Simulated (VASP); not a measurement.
# BaZn2As2 (I4/mmm) in VASP: notebook

The runs below take BaZn2As2 through relaxation of cell and atoms, with LDA, AM05.

Everything below comes from runs of VASP 6.6.1. Logs are shortened: lines on timing, memory, paths and dates and some standing lists are left out, and cuts for length are marked.

### Step 1. The crystal as given

The structure is tetragonal, space group I4/mmm (No. 139). The conventional cell has a = 4.108 Å, b = 4.108 Å, c = 13.622 Å, α = 90.00°, β = 90.00°, γ = 90.00°. Ba (site symmetry 4/mmm) is surrounded by 8 As at 3.46 Å and 8 Zn at 3.98 Å. Zn (site symmetry -4m2) has 4 As at 2.55 Å and 4 Zn at 2.90 Å as nearest neighbours. As (site symmetry 4mm) has 4 Zn at 2.55 Å as nearest neighbours.

The cell is a database's computed one.

### Step 2. Relaxation of cell and atoms, LDA

Contents of INCAR:

```
ALGO     = Normal         # electronic algorithm
EDIFF    = 1E-6           # SCF threshold, eV
EDIFFG   = -0.01          # ionic threshold
ENCUT    = 600            # plane-wave cutoff, eV
GGA      = CA             # functional
IBRION   = 2              # ionic algorithm
ISIF     = 3              # what is computed and relaxed
ISMEAR   = 0              # smearing method
LASPH    = True           # aspherical terms in the spheres
LCHARG   = False          # write CHGCAR
LREAL    = False          # projectors in reciprocal space
LWAVE    = False          # write WAVECAR
NELM     = 80             # most SCF steps
NSW      = 90             # ionic steps
PREC     = Accurate       # precision mode
SIGMA    = 0.03           # smearing width, eV
```

Contents of KPOINTS:

```
k-points
0
Gamma
  12 12 12
```

Contents of POSCAR:

```
BaZn2As2
1.0
   -2.0537858606      2.0537858606      6.8109733398
    2.0537858606     -2.0537858606      6.8109733398
    2.0537858606      2.0537858606     -6.8109733398
Ba Zn As
1 2 2
Direct
    0.0000000000      0.0000000000      0.0000000000
    0.7500000000      0.2500000000      0.5000000000
    0.2500000000      0.7500000000      0.5000000000
    0.6386108800      0.6386108800      0.0000000000
    0.3613891200      0.3613891200      0.0000000000
```

Potentials or basis: VASP PAW LDA potentials, release 64 (Ba_sv, Zn, As).

On the command line:

```
$ cat potpaw_LDA.64/Ba_sv/POTCAR potpaw_LDA.64/Zn/POTCAR potpaw_LDA.64/As/POTCAR > POTCAR
$ mpirun -np 1 vasp_std > vasp.out
```

OUTCAR:

```text
EDIFF = 1E-6
   EDIFFG = -0.01
   ENCUT = 600
   GGA = CA
   IBRION = 2
   ISIF = 3
   ISMEAR = 0
   LASPH = True
   LREAL = False
   NELM = 80
   NSW = 90
   PREC = Accurate

 ion  position               nearest neighbor table
   1  0.000  0.000  0.000-   4 3.46   4 3.46   4 3.46   5 3.46   4 3.46   5 3.46   5 3.46   5 3.46

   2  0.750  0.250  0.500-   5 2.55   4 2.55   5 2.55   4 2.55   3 2.90   3 2.90   3 2.90   3 2.90

   3  0.250  0.750  0.500-   5 2.55   4 2.55   5 2.55   4 2.55   2 2.90   2 2.90   2 2.90   2 2.90

   4  0.639  0.639  0.000-   3 2.55   2 2.55   2 2.55   3 2.55   1 3.46   1 3.46   1 3.46   1 3.46

   5  0.361  0.361  0.000-   2 2.55   3 2.55   3 2.55   2 2.55   1 3.46   1 3.46   1 3.46   1 3.46

  LATTYP: Found a body centered tetragonal cell.
 ALAT       =     4.1075717212
 C/A-ratio  =     3.3163016021

  Lattice vectors:

 A1 = (  -2.0537858606,   2.0537858606,   6.8109733398)
 A2 = (   2.0537858606,  -2.0537858606,   6.8109733398)
 A3 = (   2.0537858606,   2.0537858606,  -6.8109733398)

Analysis of symmetry for initial positions (statically):
=====================================================================
 Subroutine PRICEL returns:
 Original cell was already a primitive cell.

 Routine SETGRP: Setting up the symmetry group for a
 body centered tetragonal supercell.

 Subroutine GETGRP returns: Found 16 space group operations
 (whereof 16 operations were pure point group operations)
 out of a pool of 16 trial point group operations.

The static configuration has the point symmetry D_4h.

Analysis of symmetry for dynamics (positions and initial velocities):
=====================================================================
 Subroutine PRICEL returns:
 Original cell was already a primitive cell.

 Routine SETGRP: Setting up the symmetry group for a
 body centered tetragonal supercell.

 Subroutine GETGRP returns: Found 16 space group operations
 (whereof 16 operations were pure point group operations)
 out of a pool of 16 trial point group operations.

The dynamic configuration has the point symmetry D_4h.

 Subroutine INISYM returns: Found 16 space group operations
 (whereof 16 operations are pure point group operations),
 and found     1 'primitive' translations

----------------------------------------------------------------------------------------

                                     Primitive cell

  volume of cell :     114.9157

  direct lattice vectors                    reciprocal lattice vectors
    -2.053785861  2.053785861  6.810973340     0.000000000  0.243452840  0.073410947
     2.053785861 -2.053785861  6.810973340     0.243452840  0.000000000  0.073410947
     2.053785861  2.053785861 -6.810973340     0.243452840  0.243452840  0.000000000

  length of vectors
     7.404419664  7.404419664  7.404419664     0.254280263  0.254280263  0.344294308

  position of ions in fractional coordinates (direct lattice)
     0.000000000  0.000000000  0.000000000
     0.750000000  0.250000000  0.500000000
     0.250000000  0.750000000  0.500000000
     0.638610880  0.638610880  0.000000000
     0.361389120  0.361389120  0.000000000

  ion indices of the primitive-cell ions
   primitive index   ion index
                 1           1
                 2           2
                 3           3
                 4           4
                 5           5

----------------------------------------------------------------------------------------

 KPOINTS: k-points

Automatic generation of k-mesh.
 Grid dimensions read from file:
 generate k-points for:   12   12   12

 Generating k-lattice:

  Cartesian coordinates                     Fractional coordinates (reciprocal lattice)
     0.000000000  0.020287737  0.006117579     0.083333333  0.000000000 -0.000000000
     0.020287737  0.000000000  0.006117579     0.000000000  0.083333333 -0.000000000
     0.020287737  0.020287737  0.000000000     0.000000000  0.000000000  0.083333333

  Length of vectors
     0.021190022  0.021190022  0.028691192

[... 45 lines left out ...]
   GGA     = CA    functional components
   LHFCALC =     F    Hartree Fock is set to
   AEXX    =    0.0000 exact exchange contribution
   IVDW    =     0    specifies the selected vdW correction
   LEPSILON=     F    determine dielectric tensor
   LRPA    =     F    only Hartree local field effects (RPA)
 conjugate gradient relaxation of ions
 non-spin polarized calculation
 Gauss-broadening in eV      SIGMA  =   0.03
  energy-cutoff  :      600.00
  volume of cell :      114.92
 maximum number of plane-waves:      3868
   NGX = 29   NGY = 29   NGZ = 29

--------------------------------------- Ionic step        1  -------------------------------------------

 number of electron      43.9999992 magnetization

 Free energy of the ion-electron system (eV)
  ---------------------------------------------------
  ext. energy  EPLUGINS =         0.00000000
  ---------------------------------------------------
  free energy    TOTEN  =       -20.00561064 eV

  energy without entropy =      -20.00543624  energy(sigma->0) =      -20.00552344

 E-fermi :   3.6240     XC(G=0): -10.1764

 val. band max:        3.5518675275   @ k =   0.0833   0.0833  -0.0000
 cond. band min:       3.6322196945   @ k =  -0.4167   0.5000   0.4167
 fundamental gap:      0.0803521670
 Fermi energy:         3.6240185831

 k-point     1 :       0.0000    0.0000    0.0000
  band No.  band energies     occupation
      1     -24.6486      2.00000
      2     -10.1057      2.00000
      3      -9.6560      2.00000
      4      -9.6560      2.00000
      5      -8.4463      2.00000
      6      -6.8343      2.00000
[... 685 lines left out ...]
     25       6.1751      0.00000
     26       6.4006      0.00000

 [... further k-points ...]
[... 5 lines left out ...]
  --------------------------------------------------------------------------------------
  -------------------------------------------------------------------------------------
  Total       -2.1182166     -2.1182166     -2.2674583      0.0000000      0.0000000     -0.0000000
  in kB      -29.5325847    -29.5325847    -31.6133418      0.0000000      0.0000000     -0.0000000
  external PRESSURE =     -30.2261704 kB  Pullay stress =       0.0000000 kB
[... 98 lines left out ...]
  FREE ENERGIE OF THE ION-ELECTRON SYSTEM (eV)
  ---------------------------------------------------
  free  energy   TOTEN  =       -20.0603769757 eV

  energy  without entropy=      -20.0602188440  energy(sigma->0) =      -20.06029791

[... ionic steps 4 to 8 ...]

--------------------------------------- Ionic step        9  -------------------------------------------

 number of electron      44.0000010 magnetization

------------------------ aborting loop because EDIFF is reached ----------------------------------------
[... 73 lines left out ...]
--------------------------------------- Ionic step       11  -------------------------------------------

 number of electron      44.0000009 magnetization

 Free energy of the ion-electron system (eV)
  ---------------------------------------------------
  ext. energy  EPLUGINS =         0.00000000
  ---------------------------------------------------
  free energy    TOTEN  =       -20.07276507 eV

  energy without entropy =      -20.07264072  energy(sigma->0) =      -20.07270289

 E-fermi :   4.0413     XC(G=0): -10.4508

 val. band max:        4.0352900481   @ k =  -0.3333  -0.4167   0.3333
 cond. band min:       4.0559225458   @ k =  -0.0833  -0.0833   0.0833
 fundamental gap:      0.0206324977
 Fermi energy:         4.0413322337

 k-point     1 :       0.0000    0.0000    0.0000
  band No.  band energies     occupation
      1     -24.0527      2.00000
      2      -9.6483      2.00000
      3      -9.0629      2.00000
      4      -9.0629      2.00000
      5      -8.2996      2.00000
      6      -6.4738      2.00000
[... 685 lines left out ...]
     25       6.6632      0.00000
     26       6.9481      0.00000

 [... further k-points ...]
[... 5 lines left out ...]
  --------------------------------------------------------------------------------------
  -------------------------------------------------------------------------------------
  Total       -0.0218877     -0.0218877     -0.0148921      0.0000000      0.0000000      0.0000000
  in kB       -0.3235938     -0.3235938     -0.2201696      0.0000000      0.0000000      0.0000000
  external PRESSURE =      -0.2891191 kB  Pullay stress =       0.0000000 kB
[... 20 lines left out ...]
  FREE ENERGIE OF THE ION-ELECTRON SYSTEM (eV)
  ---------------------------------------------------
  free  energy   TOTEN  =       -20.0727650690 eV

  energy  without entropy=      -20.0726407173  energy(sigma->0) =      -20.07270289

 reached required accuracy - stopping structural energy minimisation
```

Wall time 44 min (1 thread of Intel Xeon 6975P-C (Granite Rapids), shared host); peak memory 0.87 GiB.

Results:

```
Free energy                            : -20.0728 eV
Relaxed volume                         : 21.67 Å³/atom
Relaxed cell                           : a = 7.207 Å, b = 7.207 Å, c = 7.207 Å, α = 147.38°, β = 147.38°, γ = 46.80°
Space group after relaxing (to 0.05 Å) : I4/mmm (No. 139)
Energy gained by relaxing              : 13.4 meV/atom
Ionic steps                            : 11
Pressure after relaxing                : 0.0 GPa
Largest force after relaxing           : 0.007 eV/Å
Band gap on the k mesh                 : none (metal or under the smearing width)
```

Forces on the atoms (eV/Å):
```
Ba   0.000  0.000  0.000
Zn   0.000  0.000  0.000
Zn   0.000  0.000  0.000
As   0.000  0.000 -0.007
As   0.000  0.000  0.007
```

The path:
```
step  energy change (eV)  largest force (eV/Å)  pressure (GPa)  volume (Å³)
   1              0.0000                0.0308           -3.02       114.92
   2             -0.0503                0.3779            0.95       107.85
   3             -0.0548                0.2991            0.06       109.33
   4             -0.0618                0.1863            0.03       108.95
   5             -0.0665                0.0152            0.08       108.26
   6             -0.0665                0.0078            0.06       108.29
   7             -0.0670                0.0081           -0.01       108.44
   8             -0.0670                0.0082           -0.13       108.61
   9             -0.0671                0.0083           -0.10       108.55
  10             -0.0671                0.0140            0.04       108.29
  11             -0.0672                0.0070           -0.03       108.37
```

Final structure:
```yaml
crystal:
  lattice:
    - [-2.02383, 2.02383, 6.61459]
    - [2.02383, -2.02383, 6.61459]
    - [2.02383, 2.02383, -6.61459]
  atoms:
    - { symbol: Ba, position: [0.00000, 0.00000, 0.00000] }
    - { symbol: Zn, position: [0.75000, 0.25000, 0.50000] }
    - { symbol: Zn, position: [0.25000, 0.75000, 0.50000] }
    - { symbol: As, position: [0.63569, 0.63569, 0.00000] }
    - { symbol: As, position: [0.36431, 0.36431, 0.00000] }
```

[end of part 1 of 2]
